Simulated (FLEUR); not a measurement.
# TiPd (Pm-3m) in FLEUR: further runs

Runs on TiPd. Level: SCAN. Tasks: band structure, equation of state.

Everything below comes from runs of FLEUR MaX-R8.1 (later development tree). Logs are shortened: lines on timing, memory, paths and dates and some standing lists are left out, and cuts for length are marked.

### Step 1. The crystal as given

The structure is cubic, space group Pm-3m (No. 221). Conventional cell: a = 3.180 Å, b = 3.180 Å, c = 3.180 Å, α = 90.00°, β = 90.00°, γ = 90.00°. Pd (site symmetry m-3m) is surrounded by 8 Ti at 2.75 Å. Ti (site symmetry m-3m) is surrounded by 8 Pd at 2.75 Å.

### Step 2. Band structure, SCAN

File inp.xml:

```xml
<?xml version="1.0" encoding="UTF-8" standalone="no"?>
<fleurInput fleurInputVersion="0.39">
   <comment>
      TiPd                                                                                                
   </comment>
   <calculationSetup>
      <cutoffs Kmax="4.43" Gmax="13.7" GmaxXC="13.7" numbands="0"/>
      <scfLoop itmax="80" minDistance="0.0001" maxIterBroyd="30" imix="Anderson" alpha="0.05" precondParam="0.0" spinf="2.0" sdNocoIR="T"/>
      <coreElectrons ctail="F" frcor="F" kcrel="0" coretail_lmax="0"/>
      <xcFunctional name="LibXC" relativisticCorrections="F">
         <LibXCName exchange="mgga_x_scan" correlation="mgga_c_scan"/>
         <AuxGGA exchange="117" correlation="130"/>
      </xcFunctional>
      <magnetism jspins="1"/>
      <soc l_soc="F" theta="0.0" phi="0.0" spav="F"/>
      <expertModes spex="0" secvar="F"/>
      <geometryOptimization l_f="F" forcealpha="1.0" forcemix="BFGS" epsdisp="0.00001" epsforce="0.00001"/>
      <ldaU l_linMix="F" mixParam="0.05" spinf="1.0"/>
   </calculationSetup>
   <cell>
      <bzIntegration valenceElectrons="30.0" mode="hist" fermiSmearingEnergy="0.00183747">
         <kPointListSelection listName="default-1"/>
         <!-- k-points included here -->
         <xi:include xmlns:xi="http://www.w3.org/2001/XInclude" href="kpts.xml"> </xi:include>
[... 36 lines left out ...]
            <stateOccupation state="(3d5/2)" spinUp="0.600000" spinDown="0.600000"/>
         </electronConfig>
         <energyParameters s="4" p="4" d="3" f="4"/>
         <lo type="SCLO" l="0" n="3" eDeriv="0"/>
         <lo type="SCLO" l="1" n="3" eDeriv="0"/>
         <lo type="SCLO" l="1" n="3" eDeriv="1"/>
         <lo type="SCLO" l="2" n="3" eDeriv="2"/>
         <lo type="SCLO" l="3" n="4" eDeriv="2"/>
      </species>
   </atomSpecies>
   <atomGroups>
      <atomGroup species="Palladium (Pd)">
         <relPos label="                   1">.0000000000 .0000000000 .0000000000</relPos>
         <force calculate="T" relaxXYZ="TTT"/>
      </atomGroup>
      <atomGroup species="Titanium (Ti)">
         <relPos label="                   2">1.000/2.000 1.000/2.000 1.000/2.000</relPos>
         <force calculate="T" relaxXYZ="TTT"/>
      </atomGroup>
   </atomGroups>
   <output dos="F" band="F" slice="F">
      <checks vchk="F" cdinf="F"/>
      <bandDOS minEnergy="-.5*Htr" maxEnergy="0.5*Htr" sigma="0.015" storeEVData="T"/>
      <vacuumDOS vacdos="F" integ="F" star="F" nstars="0" locx1="0.0" locy1="0.0" locx2="0.0" locy2="0.0" nstm="0" tworkf="0.0"/>
      <unfoldingBand unfoldBand="F" supercellX="1" supercellY="1" supercellZ="1"/>
      <plotting iplot="0" polar="F">
         <plot TwoD="T" vec1="  1.0  0.0  0.0" vec2="  0.0  1.0  0.0" vec3="  0.0  0.0  1.0" zero="  0.0  0.0  0.0" file="plot"/>
      </plotting>
      <chargeDensitySlicing numkpt="0" minEigenval="0.0" maxEigenval="0.0" nnne="0" pallst="F"/>
      <specialOutput eonly="F"/>
      <moessbauerParams electricFieldGradient="T" isomerShift="T" coreHyperfine="T" valenceHyperfine="T"/>
      <magneticCircularDichroism mcd="F" energyLo="-10.0" energyUp="0.0"/>
   </output>
  <!-- We include the file relax.xml here to enable relaxations (see documentation) -->
  <xi:include xmlns:xi="http://www.w3.org/2001/XInclude" href="relax.xml"> <xi:fallback/> </xi:include>
</fleurInput>
```

File crystal.txt:

```
TiPd
&input cartesian=F /
3.1800000000  0.0000000000  0.0000000000
0.0000000000  3.1800000000  0.0000000000
0.0000000000  0.0000000000  3.1800000000
1.8897261246
1.0 1.0 1.0

2
46 0.0000000000  0.0000000000  0.0000000000
22 0.5000000000  0.5000000000  0.5000000000

&kpt div1=8 div2=8 div3=8 gamma=T /
```

File inp.xml (bands):

```
<?xml version="1.0" encoding="UTF-8" standalone="no"?>
<fleurInput fleurInputVersion="0.39">
   <comment>
      TiPd                                                                                                
   </comment>
   <calculationSetup>
      <cutoffs Kmax="4.43" Gmax="13.7" GmaxXC="13.7" numbands="0"/>
      <scfLoop itmax="80" minDistance="0.0001" maxIterBroyd="30" imix="Anderson" alpha="0.05" precondParam="0.0" spinf="2.0" sdNocoIR="T"/>
      <coreElectrons ctail="F" frcor="F" kcrel="0" coretail_lmax="0"/>
      <xcFunctional name="LibXC" relativisticCorrections="F">
         <LibXCName exchange="mgga_x_scan" correlation="mgga_c_scan"/>
         <AuxGGA exchange="117" correlation="130"/>
      </xcFunctional>
      <magnetism jspins="1"/>
      <soc l_soc="F" theta="0.0" phi="0.0" spav="F"/>
      <expertModes spex="0" secvar="F"/>
      <geometryOptimization l_f="F" forcealpha="1.0" forcemix="BFGS" epsdisp="0.00001" epsforce="0.00001"/>
      <ldaU l_linMix="F" mixParam="0.05" spinf="1.0"/>
   </calculationSetup>
   <cell>
      <bzIntegration valenceElectrons="30.0" mode="hist" fermiSmearingEnergy="0.00183747">
         <kPointListSelection listName="path-1"/>
         <!-- k-points included here -->
         <xi:include xmlns:xi="http://www.w3.org/2001/XInclude" href="kpts.xml"> </xi:include>
      </bzIntegration>
[... 36 lines left out ...]
         </electronConfig>
         <energyParameters s="4" p="4" d="3" f="4"/>
         <lo type="SCLO" l="0" n="3" eDeriv="0"/>
         <lo type="SCLO" l="1" n="3" eDeriv="0"/>
         <lo type="SCLO" l="1" n="3" eDeriv="1"/>
         <lo type="SCLO" l="2" n="3" eDeriv="2"/>
         <lo type="SCLO" l="3" n="4" eDeriv="2"/>
      </species>
   </atomSpecies>
   <atomGroups>
      <atomGroup species="Palladium (Pd)">
         <relPos label="                   1">.0000000000 .0000000000 .0000000000</relPos>
         <force calculate="T" relaxXYZ="TTT"/>
      </atomGroup>
      <atomGroup species="Titanium (Ti)">
         <relPos label="                   2">1.000/2.000 1.000/2.000 1.000/2.000</relPos>
         <force calculate="T" relaxXYZ="TTT"/>
      </atomGroup>
   </atomGroups>
   <output dos="F" band="T" slice="F">
      <checks vchk="F" cdinf="F"/>
      <bandDOS minEnergy="-.5*Htr" maxEnergy="0.5*Htr" sigma="0.015" storeEVData="T"/>
      <vacuumDOS vacdos="F" integ="F" star="F" nstars="0" locx1="0.0" locy1="0.0" locx2="0.0" locy2="0.0" nstm="0" tworkf="0.0"/>
      <unfoldingBand unfoldBand="F" supercellX="1" supercellY="1" supercellZ="1"/>
      <plotting iplot="0" polar="F">
         <plot TwoD="T" vec1="  1.0  0.0  0.0" vec2="  0.0  1.0  0.0" vec3="  0.0  0.0  1.0" zero="  0.0  0.0  0.0" file="plot"/>
      </plotting>
      <chargeDensitySlicing numkpt="0" minEigenval="0.0" maxEigenval="0.0" nnne="0" pallst="F"/>
      <specialOutput eonly="F"/>
      <moessbauerParams electricFieldGradient="T" isomerShift="T" coreHyperfine="T" valenceHyperfine="T"/>
      <magneticCircularDichroism mcd="F" energyLo="-10.0" energyUp="0.0"/>
   </output>
  <!-- We include the file relax.xml here to enable relaxations (see documentation) -->
  <xi:include xmlns:xi="http://www.w3.org/2001/XInclude" href="relax.xml"> <xi:fallback/> </xi:include>
</fleurInput>
```

Potentials or basis: all-electron, FLAPW.

On the command line:

```sh
inpgen -f crystal.txt -profile fastHighL
# inp.xml edited to the form shown
fleur_MPI
fleur_MPI   # second run, on inp.xml (bands)
```

The program printed:

```text
Welcome to FLEUR        (www.flapw.de)
      MaX-Release 8.1          (www.max-centre.eu)
 func_ids         267         263         267         263
 MetaGGA potential functional detected - V_tau will be computed
 Auxiliary Potential for radial basis: exchange=         117  correlation=         130
The functional 'SCAN exchange of Sun, Ruzsinszky, and Perdew' is an exchange functional, it belongs to the 'MGGA' family and is defined in the reference(s):
[1] J. Sun, A. Ruzsinszky, and J. P. Perdew.,  Phys. Rev. Lett. 115, 036402 (2015)
The functional 'SCAN correlation of Sun, Ruzsinszky, and Perdew' is a correlation functional, it belongs to the 'MGGA' family and is defined in the reference(s):
[1] J. Sun, A. Ruzsinszky, and J. P. Perdew.,  Phys. Rev. Lett. 115, 036402 (2015)
 Using same functional for VXC and EXC

 ========== k-point set info ==========
 Selected k-point list: default-1
 k-point list type: mesh
 8 x 8 x 8
 Number of k points: 35

 ------------Calculation Setup---------------------------
 Number of MPI-tasks      :            1
 Number of PE/node        :            1
 Number of OMP-threads    :            1
 Most efficient MPI parallelization for:
           1           5           7          35
 Additional eigenvalue parallelization possible
 Number of basis functions:          398
 Approximate size of matrices (H+S) per k-point:         0.002 GB
 --------------------------------------------------------
The functional 'Hammer, Hansen, and Norskov' is an exchange functional, it belongs to the 'GGA' family and is defined in the reference(s):
[1] B. Hammer, L. B. Hansen, and J. K. Nørskov.,  Phys. Rev. B 59, 7413 (1999)
The functional 'Perdew, Burke & Ernzerhof' is a correlation functional, it belongs to the 'GGA' family and is defined in the reference(s):
[1] J. P. Perdew, K. Burke, and M. Ernzerhof.,  Phys. Rev. Lett. 77, 3865 (1996)
[2] J. P. Perdew, K. Burke, and M. Ernzerhof.,  Phys. Rev. Lett. 78, 1396 (1997)
 Using same functional for VXC and EXC
 Using auxiliary GGA potential for the first iteration of MetaGGA calculation.
 Reset of history
 Reset of history
 Iteration:     1   Distance:      28.43931520 me/bohr^3
The functional 'Hammer, Hansen, and Norskov' is an exchange functional, it belongs to the 'GGA' family and is defined in the reference(s):
[1] B. Hammer, L. B. Hansen, and J. K. Nørskov.,  Phys. Rev. B 59, 7413 (1999)
The functional 'Perdew, Burke & Ernzerhof' is a correlation functional, it belongs to the 'GGA' family and is defined in the reference(s):
[1] J. P. Perdew, K. Burke, and M. Ernzerhof.,  Phys. Rev. Lett. 77, 3865 (1996)
[2] J. P. Perdew, K. Burke, and M. Ernzerhof.,  Phys. Rev. Lett. 78, 1396 (1997)
 Using same functional for VXC and EXC
 Iteration:     2   Distance:      25.87271694 me/bohr^3
The functional 'Hammer, Hansen, and Norskov' is an exchange functional, it belongs to the 'GGA' family and is defined in the reference(s):
[1] B. Hammer, L. B. Hansen, and J. K. Nørskov.,  Phys. Rev. B 59, 7413 (1999)
The functional 'Perdew, Burke & Ernzerhof' is a correlation functional, it belongs to the 'GGA' family and is defined in the reference(s):
[1] J. P. Perdew, K. Burke, and M. Ernzerhof.,  Phys. Rev. Lett. 77, 3865 (1996)
[2] J. P. Perdew, K. Burke, and M. Ernzerhof.,  Phys. Rev. Lett. 78, 1396 (1997)
 Using same functional for VXC and EXC
 Iteration:     3   Distance:      24.35246138 me/bohr^3
The functional 'Hammer, Hansen, and Norskov' is an exchange functional, it belongs to the 'GGA' family and is defined in the reference(s):
[1] B. Hammer, L. B. Hansen, and J. K. Nørskov.,  Phys. Rev. B 59, 7413 (1999)
The functional 'Perdew, Burke & Ernzerhof' is a correlation functional, it belongs to the 'GGA' family and is defined in the reference(s):
[1] J. P. Perdew, K. Burke, and M. Ernzerhof.,  Phys. Rev. Lett. 77, 3865 (1996)
[2] J. P. Perdew, K. Burke, and M. Ernzerhof.,  Phys. Rev. Lett. 78, 1396 (1997)
 Using same functional for VXC and EXC
 Iteration:     4   Distance:      10.11015164 me/bohr^3
The functional 'Hammer, Hansen, and Norskov' is an exchange functional, it belongs to the 'GGA' family and is defined in the reference(s):
[1] B. Hammer, L. B. Hansen, and J. K. Nørskov.,  Phys. Rev. B 59, 7413 (1999)
The functional 'Perdew, Burke & Ernzerhof' is a correlation functional, it belongs to the 'GGA' family and is defined in the reference(s):
[1] J. P. Perdew, K. Burke, and M. Ernzerhof.,  Phys. Rev. Lett. 77, 3865 (1996)
[2] J. P. Perdew, K. Burke, and M. Ernzerhof.,  Phys. Rev. Lett. 78, 1396 (1997)
 Using same functional for VXC and EXC
 Iteration:     5   Distance:       4.51923173 me/bohr^3
The functional 'Hammer, Hansen, and Norskov' is an exchange functional, it belongs to the 'GGA' family and is defined in the reference(s):
[1] B. Hammer, L. B. Hansen, and J. K. Nørskov.,  Phys. Rev. B 59, 7413 (1999)
The functional 'Perdew, Burke & Ernzerhof' is a correlation functional, it belongs to the 'GGA' family and is defined in the reference(s):
[1] J. P. Perdew, K. Burke, and M. Ernzerhof.,  Phys. Rev. Lett. 77, 3865 (1996)
[2] J. P. Perdew, K. Burke, and M. Ernzerhof.,  Phys. Rev. Lett. 78, 1396 (1997)
 Using same functional for VXC and EXC
 Iteration:     6   Distance:       0.94209082 me/bohr^3
The functional 'Hammer, Hansen, and Norskov' is an exchange functional, it belongs to the 'GGA' family and is defined in the reference(s):
[1] B. Hammer, L. B. Hansen, and J. K. Nørskov.,  Phys. Rev. B 59, 7413 (1999)
The functional 'Perdew, Burke & Ernzerhof' is a correlation functional, it belongs to the 'GGA' family and is defined in the reference(s):
[1] J. P. Perdew, K. Burke, and M. Ernzerhof.,  Phys. Rev. Lett. 77, 3865 (1996)
[2] J. P. Perdew, K. Burke, and M. Ernzerhof.,  Phys. Rev. Lett. 78, 1396 (1997)
 Using same functional for VXC and EXC
[... 47 lines left out ...]
[2] J. P. Perdew, K. Burke, and M. Ernzerhof.,  Phys. Rev. Lett. 78, 1396 (1997)
 Using same functional for VXC and EXC
 Iteration:    14   Distance:       0.00334417 me/bohr^3
The functional 'Hammer, Hansen, and Norskov' is an exchange functional, it belongs to the 'GGA' family and is defined in the reference(s):
[1] B. Hammer, L. B. Hansen, and J. K. Nørskov.,  Phys. Rev. B 59, 7413 (1999)
The functional 'Perdew, Burke & Ernzerhof' is a correlation functional, it belongs to the 'GGA' family and is defined in the reference(s):
[1] J. P. Perdew, K. Burke, and M. Ernzerhof.,  Phys. Rev. Lett. 77, 3865 (1996)
[2] J. P. Perdew, K. Burke, and M. Ernzerhof.,  Phys. Rev. Lett. 78, 1396 (1997)
 Using same functional for VXC and EXC
 Iteration:    15   Distance:       0.00218859 me/bohr^3
The functional 'Hammer, Hansen, and Norskov' is an exchange functional, it belongs to the 'GGA' family and is defined in the reference(s):
[1] B. Hammer, L. B. Hansen, and J. K. Nørskov.,  Phys. Rev. B 59, 7413 (1999)
The functional 'Perdew, Burke & Ernzerhof' is a correlation functional, it belongs to the 'GGA' family and is defined in the reference(s):
[1] J. P. Perdew, K. Burke, and M. Ernzerhof.,  Phys. Rev. Lett. 77, 3865 (1996)
[2] J. P. Perdew, K. Burke, and M. Ernzerhof.,  Phys. Rev. Lett. 78, 1396 (1997)
 Using same functional for VXC and EXC
 Iteration:    16   Distance:       0.00027231 me/bohr^3
The functional 'Hammer, Hansen, and Norskov' is an exchange functional, it belongs to the 'GGA' family and is defined in the reference(s):
[1] B. Hammer, L. B. Hansen, and J. K. Nørskov.,  Phys. Rev. B 59, 7413 (1999)
The functional 'Perdew, Burke & Ernzerhof' is a correlation functional, it belongs to the 'GGA' family and is defined in the reference(s):
[1] J. P. Perdew, K. Burke, and M. Ernzerhof.,  Phys. Rev. Lett. 77, 3865 (1996)
[2] J. P. Perdew, K. Burke, and M. Ernzerhof.,  Phys. Rev. Lett. 78, 1396 (1997)
 Using same functional for VXC and EXC
 Iteration:    17   Distance:       0.00034344 me/bohr^3
The functional 'Hammer, Hansen, and Norskov' is an exchange functional, it belongs to the 'GGA' family and is defined in the reference(s):
[1] B. Hammer, L. B. Hansen, and J. K. Nørskov.,  Phys. Rev. B 59, 7413 (1999)
The functional 'Perdew, Burke & Ernzerhof' is a correlation functional, it belongs to the 'GGA' family and is defined in the reference(s):
[1] J. P. Perdew, K. Burke, and M. Ernzerhof.,  Phys. Rev. Lett. 77, 3865 (1996)
[2] J. P. Perdew, K. Burke, and M. Ernzerhof.,  Phys. Rev. Lett. 78, 1396 (1997)
 Using same functional for VXC and EXC
 Iteration:    18   Distance:       0.00002204 me/bohr^3

 ********************************************************************
 Run finished successfully
 Stop message:
   all done
 ********************************************************************
```

Run time: 53 s. Hardware: 1 thread of Arm Neoverse V2, shared host; peak memory 0.08 GiB.

What came out:

```
Free energy                                           : -160592.9574 eV
Band gap along the path                               : none (metal or under the smearing width)
Valence electrons inside the program's atomic spheres : Pd 17.33; Ti 9.80 (radii Pd 2.61, Ti 2.21 bohr)
```

Levels at the corners of the path, in eV from the Fermi level:
```tsv
point	band 12	band 13	band 14	band 15	band 16	band 17	band 18	band 19
Γ	-3.11	-3.11	-3.11	0.60	0.60	2.23	2.23	2.23
X	-3.47	-3.47	-2.72	-0.75	-0.66	0.41	0.41	1.63
M	-4.11	-1.98	-0.74	0.22	0.22	1.03	2.27	2.27
Γ	-3.11	-3.11	-3.11	0.60	0.60	2.23	2.23	2.23
R	-1.93	-1.93	-1.82	-1.82	-1.82	2.48	2.48	7.00
X	-3.47	-3.47	-2.72	-0.75	-0.66	0.41	0.41	1.63
M	-4.11	-1.98	-0.74	0.22	0.22	1.03	2.27	2.27
R	-1.93	-1.93	-1.82	-1.82	-1.82	2.48	2.48	7.00
```

Core levels (eV from the Fermi level):
| atom | levels |
| --- | --- |
| 1 Pd | 1s1/2 -24154.0, 2s1/2 -3525.7, 2p1/2 -3269.7, 2p3/2 -3110.4, 3s1/2 -635.6, 3p1/2 -534.7, 3p3/2 -506.9, 3d3/2 -328.4, 3d5/2 -322.9 |
| 2 Ti | 1s1/2 -4864.3, 2s1/2 -532.7, 2p1/2 -443.6, 2p3/2 -437.8 |

Caveat: the meta-GGA is that of a development version, with a GGA for the radial functions and cores and without core tails.

(Part 1 of 2 ends here.)
